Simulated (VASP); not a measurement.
# Li2Se (Fm-3m) in VASP: a series of runs

One crystal, Li2Se, is run at these levels: PBE+D4, PBE+rVV10; tasks: relaxation of cell and atoms.

All numbers are computed with VASP 6.6.1; they aren't measurements. Logs are shortened: lines on timing, memory, paths and dates and some standing lists are left out, and cuts for length are marked.

## 1. The crystal as given

Symmetry: Fm-3m, No. 225, cubic system. The conventional cell has a = 6.005 Å, b = 6.005 Å, c = 6.005 Å, α = 90.00°, β = 90.00°, γ = 90.00°. Se (site symmetry m-3m) has 8 Li at 2.60 Å as nearest neighbours. Around Li (site symmetry -43m) lie 4 Se at 2.60 Å.

## 2. Relaxation of cell and atoms, PBE+D4

The input, INCAR:

```
SYSTEM = Li2Se
PREC = Accurate ; ENCUT = 600
EDIFF = 1E-7 ; ISMEAR = -1
SIGMA = 0.05 ; LREAL = .False.
LASPH = .True. ; NELM = 100
ALGO = Fast ; ISIF = 3
LWAVE = .False. ; LCHARG = .False.
GGA = PE ; IVDW = 13
IBRION = 2 ; NSW = 40
EDIFFG = -0.02
```

The input, KPOINTS:

```
Automatic mesh
0
Gamma
  8 8 8
  0 0 0
```

The input, POSCAR:

```
Li2Se
1.0
    0.0000000000      3.0025000000      3.0025000000
    3.0025000000      0.0000000000      3.0025000000
    3.0025000000      3.0025000000      0.0000000000
Se Li
1 2
Direct
    0.0000000000      0.0000000000      0.0000000000
    0.7500000000      0.7500000000      0.7500000000
    0.2500000000      0.2500000000      0.2500000000
```

Potentials or basis: VASP PAW PBE potentials, release 64 (Se, Li_sv).

Started as:

```bash
$ cat potpaw_PBE.64/Se/POTCAR potpaw_PBE.64/Li_sv/POTCAR > POTCAR
$ mpirun -np 1 vasp_std > vasp.out
```

OUTCAR:

```text
SYSTEM = Li2Se
   PREC = Accurate
   ENCUT = 600
   EDIFF = 1E-7
   ISMEAR = -1
   LREAL = .False.
   LASPH = .True.
   NELM = 100
   ISIF = 3
   GGA = PE
   IVDW = 13
   IBRION = 2
   NSW = 40
   EDIFFG = -0.02

 ion  position               nearest neighbor table
   1  0.000  0.000  0.000-   2 2.60   3 2.60   2 2.60   2 2.60   2 2.60   3 2.60   3 2.60   3 2.60

   2  0.750  0.750  0.750-   1 2.60   1 2.60   1 2.60   1 2.60
   3  0.250  0.250  0.250-   1 2.60   1 2.60   1 2.60   1 2.60

  LATTYP: Found a face centered cubic cell.
 ALAT       =     6.0050000000

  Lattice vectors:

 A1 = (   0.0000000000,   3.0025000000,   3.0025000000)
 A2 = (   3.0025000000,   0.0000000000,   3.0025000000)
 A3 = (   3.0025000000,   3.0025000000,   0.0000000000)

Analysis of symmetry for initial positions (statically):
=====================================================================
 Subroutine PRICEL returns:
 Original cell was already a primitive cell.

 Routine SETGRP: Setting up the symmetry group for a
 face centered cubic supercell.

 Subroutine GETGRP returns: Found 48 space group operations
 (whereof 48 operations were pure point group operations)
 out of a pool of 48 trial point group operations.

The static configuration has the point symmetry O_h .

Analysis of symmetry for dynamics (positions and initial velocities):
=====================================================================
 Subroutine PRICEL returns:
 Original cell was already a primitive cell.

 Routine SETGRP: Setting up the symmetry group for a
 face centered cubic supercell.

 Subroutine GETGRP returns: Found 48 space group operations
 (whereof 48 operations were pure point group operations)
 out of a pool of 48 trial point group operations.

The dynamic configuration has the point symmetry O_h .

 Subroutine INISYM returns: Found 48 space group operations
 (whereof 48 operations are pure point group operations),
 and found     1 'primitive' translations

----------------------------------------------------------------------------------------

                                     Primitive cell

  volume of cell :      54.1351

  direct lattice vectors                    reciprocal lattice vectors
     0.000000000  3.002500000  3.002500000    -0.166527893  0.166527893  0.166527893
     3.002500000  0.000000000  3.002500000     0.166527893 -0.166527893  0.166527893
     3.002500000  3.002500000  0.000000000     0.166527893  0.166527893 -0.166527893

  length of vectors
     4.246176221  4.246176221  4.246176221     0.288434772  0.288434772  0.288434772

  position of ions in fractional coordinates (direct lattice)
     0.000000000  0.000000000  0.000000000
     0.750000000  0.750000000  0.750000000
     0.250000000  0.250000000  0.250000000

  ion indices of the primitive-cell ions
   primitive index   ion index
                 1           1
                 2           2
                 3           3

----------------------------------------------------------------------------------------

 KPOINTS: Automatic mesh

Automatic generation of k-mesh.
 Grid dimensions read from file:
 generate k-points for:    8    8    8

 Generating k-lattice:

  Cartesian coordinates                     Fractional coordinates (reciprocal lattice)
    -0.020815987  0.020815987  0.020815987     0.125000000  0.000000000  0.000000000
     0.020815987 -0.020815987  0.020815987     0.000000000  0.125000000  0.000000000
     0.020815987  0.020815987 -0.020815987     0.000000000  0.000000000  0.125000000

  Length of vectors
     0.036054347  0.036054347  0.036054347

  Shift w.r.t. Gamma in fractional coordinates (k-lattice)
     0.000000000  0.000000000  0.000000000

 Subroutine IBZKPT returns following result:
 ===========================================

 Found     29 irreducible k-points:

 Following reciprocal coordinates:
            Coordinates               Weight
  0.000000  0.000000  0.000000      1.000000
  0.125000  0.000000  0.000000      8.000000
  0.250000  0.000000  0.000000      8.000000
  0.375000  0.000000  0.000000      8.000000
  0.500000  0.000000  0.000000      4.000000
  0.125000  0.125000  0.000000      6.000000
[... 16 lines left out ...]
  0.500000  0.250000  0.125000     48.000000
 -0.375000  0.250000  0.125000     24.000000
 [... further k-points ...]
   k-points           NKPTS =     29   k-points in BZ     NKDIM =     29   number of bands    NBANDS=     10
   number of dos      NEDOS =    301   number of ions     NIONS =      3
   total plane-waves  NPLWV =  46656
   dimension x,y,z NGX =    36 NGY =   36 NGZ =   36
   dimension x,y,z NGXF=    72 NGYF=   72 NGZF=   72
   ions per type =               1   2
   NGX,Y,Z   is equivalent  to a cutoff of  14.09, 14.09, 14.09 a.u.
   NGXF,Y,Z  is equivalent  to a cutoff of  28.19, 28.19, 28.19 a.u.
 SYSTEM =  Li2Se
   PREC   = accura    normal or accurate (medium, high low for compatibility)
   ISTART =      0    job   : 0-new  1-cont  2-samecut
   ICHARG =      2    charge: 1-file 2-atom 10-const
   ISPIN  =      1    spin polarized calculation?
   LNONCOLLINEAR =      F non collinear calculations
   LSORBIT =      F    spin-orbit coupling
   LASPH  =      T    aspherical Exc in radial PAW
   ENCUT  =  600.0 eV  44.10 Ry    6.64 a.u.   8.48  8.48  8.48*2*pi/ulx,y,z
   NELM   =    100;   NELMIN=  2; NELMDL= -5     # of ELM steps
   EDIFF  = 0.1E-06   stopping-criterion for ELM
   LREAL  =      F    real-space projection
   EDIFFG = -.2E-01   stopping-criterion for IOM
   NSW    =     40    number of steps for IOM
   IBRION =      2    ionic relax: 0-MD 1-quasi-New 2-CG
   NFREE  =      1    steps in history (QN), initial steepest desc. (CG)
   ISIF   =      3    stress and relaxation
   ISYM   =      2    0-nonsym 1-usesym 2-fastsym
   POTIM  = 0.5000    time-step for ionic-motion
   TEBEG  =    0.0;   TEEND  =   0.0 temperature during run
   PSTRESS=    0.0 pullay stress
   NELECT =      12.0000    total number of electrons
   NUPDOWN=      -1.0000    fix difference up-down
   EMIN   =  10.00;   EMAX   =-10.00  energy-range for DOS
   EFERMI =   0.00;   METHOD = LEGACY
   ISMEAR =    -1;   SIGMA  =   0.05  broadening in eV -4-tet -1-fermi 0-gaus
   EFERMI_NEDOS =   21; number of points for ismear=-14 and -15
   IALGO  =     68    algorithm
   IMIX   =      4    mixing-type and parameters
     AMIX     =   0.40;   BMIX     =  1.00
     AMIX_MAG =   1.60;   BMIX_MAG =  1.00
  volume/ion in A,a.u.               =      18.05       121.77
  Fermi-wavevector in a.u.,A,eV,Ry     =   0.990776  1.872296 13.355989  0.981637
  Thomas-Fermi vector in A             =   2.122471
   LORBIT       =      0    0 simple, 1 ext, 2 COOP (PROOUT), +10 PAW based schemes
   GGA     = PE    functional components
   LHFCALC =     F    Hartree Fock is set to
   AEXX    =    0.0000 exact exchange contribution
   IVDW    =    13    specifies the selected vdW correction
   LEPSILON=     F    determine dielectric tensor
   LRPA    =     F    only Hartree local field effects (RPA)
 conjugate gradient relaxation of ions
 non-spin polarized calculation
 RMM-DIIS sequential band-by-band and
  energy-cutoff  :      600.00
  volume of cell :       54.14
 maximum number of plane-waves:      1832
 NGX is ok and might be reduce to    36
   NGX = 17   NGY = 17   NGZ = 17

--------------------------------------- Ionic step        1  -------------------------------------------

 number of electron      11.9999992 magnetization

 Free energy of the ion-electron system (eV)
  ---------------------------------------------------
  ext. energy  EPLUGINS =         0.00000000
  ---------------------------------------------------
  free energy    TOTEN  =       -11.13242243 eV

  energy without entropy =      -11.13242243  energy(sigma->0) =      -11.13242243

------------------------ aborting loop because EDIFF is reached ----------------------------------------

  DFT-D4 for vdW energy calculation

  Edisp (eV):   -0.34546

  FORCE on cell =-STRESS in cart. coord.  units (eV):
  Direction    XX          YY          ZZ          XY          YZ          ZX
  --------------------------------------------------------------------------------------
  -------------------------------------------------------------------------------------
  Total      -0.41718    -0.41718    -0.41718     0.00000    -0.00000     0.00000
  in kB     -12.34674   -12.34674   -12.34674     0.00000    -0.00000     0.00000
  external pressure =      -12.35 kB  Pullay stress =        0.00 kB

 VOLUME and BASIS-vectors are now :
 -----------------------------------------------------------------------------
  energy-cutoff  :      600.00
  volume of cell :       54.14
      direct lattice vectors                 reciprocal lattice vectors
     0.000000000  3.002500000  3.002500000    -0.166527893  0.166527893  0.166527893
     3.002500000  0.000000000  3.002500000     0.166527893 -0.166527893  0.166527893
     3.002500000  3.002500000  0.000000000     0.166527893  0.166527893 -0.166527893
[... 42 lines left out ...]
 POSITION                                       TOTAL-FORCE (eV/Angst)
 -----------------------------------------------------------------------------------
      5.96471      5.96471      5.96471         0.000000     -0.000000      0.000000
      4.47354      4.47354      4.47354         0.000000      0.000000      0.000000
      1.49118      1.49118      1.49118        -0.000000     -0.000000     -0.000000
 -----------------------------------------------------------------------------------
    total drift:                                0.000000      0.000000      0.000000

  FREE ENERGIE OF THE ION-ELECTRON SYSTEM (eV)
  ---------------------------------------------------
  free  energy   TOTEN  =       -11.4840171423 eV

  energy  without entropy=      -11.4840171422  energy(sigma->0) =      -11.48401714

--------------------------------------- Ionic step        3  -------------------------------------------

 number of electron      11.9999998 magnetization

 Free energy of the ion-electron system (eV)
  ---------------------------------------------------
  ext. energy  EPLUGINS =         0.00000000
  ---------------------------------------------------
  free energy    TOTEN  =       -11.12514517 eV

  energy without entropy =      -11.12514517  energy(sigma->0) =      -11.12514517

 E-fermi :   2.1800     XC(G=0):  -8.3975

 val. band max:        1.2083544140   @ k =   0.0000   0.0000   0.0000
 cond. band min:       4.1512343804   @ k =   0.5000   0.5000   0.0000
 fundamental gap:      2.9428799664
 Fermi energy:         2.1799920851

 k-point     1 :       0.0000    0.0000    0.0000
  band No.  band energies     occupation
      1     -43.4503      2.00000
      2     -43.4228      2.00000
      3     -10.2785      2.00000
      4       1.2084      2.00000
      5       1.2084      2.00000
      6       1.2084      2.00000
      7       4.7539      0.00000
      8       6.8444      0.00000
      9       6.8444      0.00000
     10       6.8444      0.00000

 k-point     2 :       0.1250    0.0000    0.0000
  band No.  band energies     occupation
      1     -43.4492      2.00000
      2     -43.4238      2.00000
      3     -10.2267      2.00000
      4       0.5309      2.00000
      5       1.1106      2.00000
      6       1.1106      2.00000
      7       5.2432      0.00000
      8       7.0821      0.00000
      9       7.0821      0.00000
     10       7.2435      0.00000
[... 274 lines left out ...]
 k-point    24 :      -0.3750    0.2500    0.1250
  band No.  band energies     occupation
      1     -43.4359      2.00000
      2     -43.4359      2.00000
      3      -9.8249      2.00000
      4      -1.5143      2.00000
      5      -0.1552      2.00000
      6       0.2287      2.00000
      7       6.6510      0.00000
      8       7.0836      0.00000
      9       8.9682      0.00000
     10       9.7322      0.00000

 [... further k-points ...]

------------------------ aborting loop because EDIFF is reached ----------------------------------------

  DFT-D4 for vdW energy calculation

  Edisp (eV):   -0.36045

  FORCE on cell =-STRESS in cart. coord.  units (eV):
  Direction    XX          YY          ZZ          XY          YZ          ZX
  --------------------------------------------------------------------------------------
  -------------------------------------------------------------------------------------
  Total       0.00006     0.00006     0.00006     0.00000    -0.00000     0.00000
  in kB       0.00172     0.00172     0.00172     0.00000    -0.00000     0.00000
  external pressure =        0.00 kB  Pullay stress =        0.00 kB

 VOLUME and BASIS-vectors are now :
 -----------------------------------------------------------------------------
  energy-cutoff  :      600.00
  volume of cell :       52.19
      direct lattice vectors                 reciprocal lattice vectors
     0.000000000  2.966042640  2.966042640    -0.168574785  0.168574785  0.168574785
     2.966042640  0.000000000  2.966042640     0.168574785 -0.168574785  0.168574785
     2.966042640  2.966042640  0.000000000     0.168574785  0.168574785 -0.168574785

 POSITION                                       TOTAL-FORCE (eV/Angst)
 -----------------------------------------------------------------------------------
      0.00000      0.00000      0.00000         0.000000      0.000000      0.000000
      4.44906      4.44906      4.44906        -0.000000     -0.000000     -0.000000
      1.48302      1.48302      1.48302         0.000000      0.000000      0.000000
 -----------------------------------------------------------------------------------
    total drift:                                0.000000      0.000000      0.000000

  FREE ENERGIE OF THE ION-ELECTRON SYSTEM (eV)
  ---------------------------------------------------
  free  energy   TOTEN  =       -11.4855948077 eV

  energy  without entropy=      -11.4855948076  energy(sigma->0) =      -11.48559481

 reached required accuracy - stopping structural energy minimisation
```

Run time: 38 s. Hardware: 1 thread of Intel Xeon 6975P-C (Granite Rapids), shared host; peak memory 0.22 GiB.

What came out:

| Property | Result |
| --- | --- |
| Free energy | -11.4856 eV |
| Relaxed volume | 17.40 Å³/atom |
| Relaxed cell | a = 4.195 Å, b = 4.195 Å, c = 4.195 Å, α = 60.00°, β = 60.00°, γ = 60.00° |
| Space group after relaxing (to 0.05 Å) | Fm-3m (No. 225) |
| Energy gained by relaxing | 2.6 meV/atom |
| Ionic steps | 3 |
| Pressure after relaxing | 0.0 GPa |
| Band gap on the k mesh | 2.94 eV, indirect (least direct gap 3.55 eV) |
| Dispersion energy per atom | -0.120 eV |

Step by step:
| step | energy change (eV) | largest force (eV/Å) | pressure (GPa) | volume (Å³) |
| --- | --- | --- | --- | --- |
| 1 | 0.0000 | 0.0000 | -1.23 | 54.14 |
| 2 | -0.0061 | 0.0000 | -0.58 | 53.05 |
| 3 | -0.0077 | 0.0000 | 0.00 | 52.19 |

Final structure:
```
Se Li
1.0
     0.00000    2.96604    2.96604
     2.96604    0.00000    2.96604
     2.96604    2.96604    0.00000
Se Li
1 2
Direct
  0.00000 0.00000 0.00000
  0.75000 0.75000 0.75000
  0.25000 0.25000 0.25000
```

Levels at points of the mesh, in eV from the valence-band top:
| k point | band 2 | band 3 | band 4 | band 5 | band 6 | band 7 | band 8 | band 9 | band 10 |
| --- | --- | --- | --- | --- | --- | --- | --- | --- | --- |
| (0.00, 0.00, 0.00) | -44.63 | -11.49 | 0.00 | 0.00 | 0.00 | 3.55 | 5.64 | 5.64 | 5.64 |
| (0.50, 0.00, 0.00) | -44.64 | -11.10 | -3.02 | -0.55 | -0.55 | 5.26 | 5.98 | 5.98 | 8.10 |
| (0.50, 0.50, 0.00) | -44.64 | -10.98 | -2.36 | -1.51 | -1.51 | 2.94 | 6.27 | 10.56 | 10.56 |

Caveat: the cutoff is under 1.25 times the usual one of these potentials, so pressure, stress and relaxed cells hold a basis-set (Pulay) error.

## 3. Relaxation of cell and atoms, PBE+rVV10

The input, INCAR:

```
  ALGO = Normal
  BPARAM = 10.0
  CPARAM = 0.0093
  EDIFF = 1E-7
  EDIFFG = -0.01
  ENCUT = 600
  GGA = PE
  IBRION = 2
  ISIF = 3
  ISMEAR = -1
  IVDW_NL = 2
  LASPH = T
  LCHARG = F
  LREAL = F
  LUSE_VDW = T
  LWAVE = F
  NELM = 80
  NSW = 60
  PREC = Accurate
  SIGMA = 0.05
```

The input, KPOINTS:

```
k-points
0
Gamma
  8 8 8
```

POSCAR is that of step 2.

Potentials or basis: VASP PAW PBE potentials, release 64 (Se, Li_sv).

Started as:

```bash
$ cat potpaw_PBE.64/Se/POTCAR potpaw_PBE.64/Li_sv/POTCAR > POTCAR
$ mpirun -np 1 vasp_std > vasp.out
```

Run time: 2.1 min. Hardware: 1 thread of Intel Xeon 6975P-C (Granite Rapids), shared host; peak memory 0.39 GiB.

It converged, with:

* Free energy: -10.6944 eV
* Relaxed volume: 17.77 Å³/atom
* Relaxed cell: a = 4.224 Å, b = 4.224 Å, c = 4.224 Å, α = 60.00°, β = 60.00°, γ = 60.00°
* Space group after relaxing (to 0.05 Å): Fm-3m (No. 225)
* Energy gained by relaxing: 0.5 meV/atom
* Ionic steps: 3
* Pressure after relaxing: 0.0 GPa
* Band gap on the k mesh: 2.87 eV, indirect (least direct gap 3.37 eV)

Step by step:
| step | energy change (eV) | largest force (eV/Å) | pressure (GPa) | volume (Å³) |
| --- | --- | --- | --- | --- |
| 1 | 0.0000 | 0.0000 | -0.52 | 54.14 |
| 2 | -0.0011 | 0.0000 | -0.24 | 53.68 |
| 3 | -0.0014 | 0.0000 | 0.01 | 53.30 |

Final structure:
```yaml
crystal:
  lattice:
    - [0.00000, 2.98697, 2.98697]
    - [2.98697, 0.00000, 2.98697]
    - [2.98697, 2.98697, 0.00000]
  atoms:
    - { symbol: Se, position: [0.00000, 0.00000, 0.00000] }
    - { symbol: Li, position: [0.75000, 0.75000, 0.75000] }
    - { symbol: Li, position: [0.25000, 0.25000, 0.25000] }
```

Levels at points of the mesh, in eV from the valence-band top:
```
           k point  band 2  band 3  band 4  band 5  band 6  band 7  band 8  band 9  band 10
(0.00, 0.00, 0.00)  -44.60  -11.43    0.00    0.00    0.00    3.37    5.59    5.59     5.59
(0.50, 0.00, 0.00)  -44.61  -11.06   -2.98   -0.54   -0.54    5.13    5.92    5.92     7.90
(0.50, 0.50, 0.00)  -44.61  -10.94   -2.32   -1.48   -1.48    2.87    6.18   10.36    10.36
```

Caveat: the cutoff is under 1.25 times the usual one of these potentials, so pressure, stress and relaxed cells hold a basis-set (Pulay) error.

## 4. The reference run

An earlier run on the cell as given: functional PBE; potentials or basis VASP PAW PBE potentials, release 64 (Se, Li_sv); cutoff 520 eV; k mesh 8 × 8 × 8; occupations fermi-dirac, width 0.05 eV; no spin polarisation.

* Band gap on the k mesh: 2.97 eV, indirect (least direct gap 3.39 eV)

## 5. Overview

```csv
task,level,cell,cutoff (eV),gap on the mesh (eV),pressure (GPa),relaxed volume (Å³/atom)
relaxation of cell and atoms,PBE+D4,relaxed,600,2.94,0.0,17.40
relaxation of cell and atoms,PBE+rVV10,relaxed,600,2.87,0.0,17.77
single point,PBE,as given,520,2.97,-,-
```

Alike in all rows: potentials or basis VASP PAW PBE potentials, release 64 (Se, Li_sv); no spin polarisation; k mesh 8 × 8 × 8; smearing fermi-dirac 0.05 eV.

Caveats: the cutoff is under 1.25 times the usual one of these potentials, so pressure, stress and relaxed cells hold a basis-set (Pulay) error.

Absolute energies hang on the potentials; compare differences alone.
